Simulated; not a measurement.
The system is NiTe2 (Melonite).

```
Te Ni
1.0
     3.86100    0.00000    0.00000
    -1.93050    3.34372    0.00000
     0.00000    0.00000    5.29700
Te Ni
2 1
Cartesian
  1.9305 1.1146 3.9727
  0.0000 2.2291 1.3242
  0.0000 0.0000 0.0000
```

Base run:

```yaml
Program: an electronic-structure code
Functional: r2SCAN
Potentials_or_basis: built-in PAW
Cutoff: 500 eV
Density_cutoff: 2000 eV
k_mesh: 8 × 8 × 5
Occupations: fermi-dirac, width 0.05 eV
Spin: collinear spin, ferromagnetic start
Starting_moments: "[0.0, 0.0, 1.0] μB"
```

Its results: band gap on the k mesh none (metal or under the smearing width); pressure 0.1 GPa; net moment 0.24 μB per cell; site moments Te -0.00; Ni +0.23 μB; largest force 0.218 eV/Å.

Task: The run is repeated on the same cell with these changes: hubbard terms from none to Ni d U = 6 eV; hubbard projectors from none to ortho-atomic (the default). What comes out?

Result: Band gap on the k mesh none (metal or under the smearing width); pressure 3.9 GPa; net moment 0.48 μB per cell; site moments Te -0.12; Ni +0.95 μB; largest force 0.350 eV/Å.

Caveats: the magnetic or orbital state may not be the lowest; the PAW data sets come from PBE, with cores solved anew for the run's functional, which leaves a small shift of forces and pressure; a cell with one magnetic atom can't hold antiferromagnetic order, which such compounds often take (some runs); the U is typed as a test and isn't derived for this compound (some runs).

Not every run made on this cell is shown here.

Wall-clock times with 3 atoms in the input: r2SCAN band structure, 36 s; r2SCAN+U band structure, 8.3 min. They ran on 2 threads of Arm Neoverse V2. Launch command: `dft run input.yaml --threads 2 --pin off --max-ram 5632MiB --backend cpu --events-out ev --progress --plain --runs-dir out`. Each time covers all that its run computed. The hosts were shared, and the program was a development build.
